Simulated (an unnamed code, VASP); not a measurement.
Given: the input of a run of the unnamed code on Co.

File input.yaml:

```yaml
crystal:
  lattice:
    - [2.4873648738, 0.0, 0.0]
    - [-1.2436824369, 2.1541211692, 0.0]
    - [0.0, 0.0, 4.0632895034]
  atoms:
    - { symbol: Co, position: [0.3333333333, 0.6666666667, 0.740139], spin: 2.0 }
    - { symbol: Co, position: [0.6666666667, 0.3333333333, 0.259861], spin: 2.0 }
hamiltonian:
  xc: lda
  pseudopotentials: { kind: paw }
magnetization:
  spin_polarized: true
kpoints:
  mp_grid: { grid: [12, 12, 7] }
scf:
  occupations: { method: fermi_dirac, width: 0.05 }
output:
  forces: true
  stress: true
  eigenvalues: true
```

Potentials or basis: unnamed-code PAW.

Run with:

```sh
$ dft run input.yaml --threads 2 --pin off --max-ram 5632MiB --backend cpu --events-out ev --progress --plain --runs-dir out
```

Problem. Set up the same calculation for VASP 6.6.1. Potentials there: VASP PAW LDA potentials, release 64 (Co).

Solution. As run (the cutoff follows the program's own potentials):

Contents of INCAR:

```
SYSTEM = Co
ALGO = Normal
EDIFF = 1E-6
ENCUT = 520
GGA = CA
ISIF = 2
ISMEAR = -1
ISPIN = 2
LASPH = .True.
LCHARG = .True.
LELF = .True.
LMAXMIX = 4
LORBIT = 11
LREAL = .False.
LVHAR = .True.
LWAVE = .False.
MAGMOM = 2 2
NBANDS = 20
NELM = 150
PREC = Accurate
SIGMA = 0.05
```

File KPOINTS:

```
k-points
0
Gamma
  12 12 7
  0 0 0
```

POSCAR

```
Co
1.0
    2.4873648738      0.0000000000      0.0000000000
   -1.2436824369      2.1541211692      0.0000000000
    0.0000000000      0.0000000000      4.0632895034
Co
2
Direct
    0.3333333333      0.6666666667      0.7401390000
    0.6666666667      0.3333333333      0.2598610000
```

Potentials or basis: VASP PAW LDA potentials, release 64 (Co).

Command:

```sh
$ cat potpaw_LDA.64/Co/POTCAR > POTCAR
$ mpirun -np 1 vasp_std > vasp.out
```

Both were run:

|  | VASP | unnamed code | unnamed code less VASP |
| --- | --- | --- | --- |
| gap on the k mesh at the Fermi level (eV) | none | none | - |
| pressure (GPa) | -18.8 | -17.7 | +1.04 |
| largest component of the traceless stress (GPa) | 1.74 | 1.87 | +0.135 |
| rms of the force components (eV/Å) | 0.237 | 0.235 | -0.0012 |
| net moment per atom (μB) | 1.54 | 1.59 | +0.043 |
| size of the moment on the site where the two differ most (μB) | 1.55 | 1.64 | +0.091 |

Site moments also hang on the region over which each program counts them. Atom by atom the forces differ by 0.001 eV/Å (rms over components). A gap of «none» marks a metal or a gap that the smearing closes. The two sets of potentials don't hold the same shells in valence.

Caveats: so large a pressure means that the cell lies far from this level's equilibrium, or that cutoff or potentials fall short (VASP); the PAW data sets come from PBE, with cores solved anew for the run's functional, which leaves a small shift of forces and pressure (unnamed code).

Cost of the runs:

|  | unnamed code | VASP |
| --- | --- | --- |
| wall time | 18 s | not given |
| run on | 2 threads | 1 core |
| processor | Intel Xeon at 2.5 GHz (Skylake/Cascade Lake) | AMD EPYC 9R45 (Zen 5) |
| launch command | `dft run input.yaml --threads 2 --pin off --max-ram 5632MiB --backend cpu --events-out ev --progress --plain --runs-dir out` | `mpirun -np 1 vasp_std > vasp.out` |

Each time is that of a single run on a shared host, so it is rough. A time includes anything else that the run computed. The unnamed code was a development build.
